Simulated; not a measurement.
## HfRu: strain energy, fitted

HfRu, Pm-3m, a = 3.248 Å. The structure is a COD entry; whether it is the stable form wasn't checked. The program: PBE, PAW, 420 eV, Γ-centred 14×14×14 mesh on 2 atoms, Gaussian smearing 0.10 eV; no spin polarisation. Series: biaxial strain in the a-b plane, c and atoms relaxed; x is the strain in per cent. y is the free energy over the unstrained cell, V0 = 17.135 Å³/atom.

| x (%) | y (meV/atom) |
| --- | --- |
| -3.0 | ? |
| -2.0 | 17.96 |
| -1.0 | 4.41 |
| 0.0 | 0.00 |
| 1.0 | 4.39 |
| 2.0 | 17.34 |
| 3.0 | 38.35 |

Question: Fit y = c2 x² + c3 x³ to the other rows, turn c2 into a modulus, and predict the missing energy.

Answer: Least squares on the rows shown. y = 4.4023 x² − 0.045737 x³. In eV per unit strain² c2 is 44.02; M is the biaxial modulus (E = M V0 ε²): 44.02 × 160.2 / (17.135) = 412 GPa. At x = -3.0 the fit asked for gives 40.86 meV/atom. The run gave 41.16 meV/atom, so the fit is 0.30 meV/atom too low, 0.73 % of the span of the series, against an rms of 0.05 meV/atom on the fitted rows. The row lies outside the fitted range. With a term in x⁴ added, a fit to the same known rows predicts 40.46 meV/atom, further off still.

Spin–orbit coupling is left out, which can shift energies with elements as heavy as these.

Wall times with 2 atoms in the input, where recorded: PBE single point, 3.4 s; PBE cell relaxation (6 runs), 63 to 69 s each. They ran on one thread (processor not recorded). The times give a sense of scale, and aren't a controlled comparison. The program was a development build.
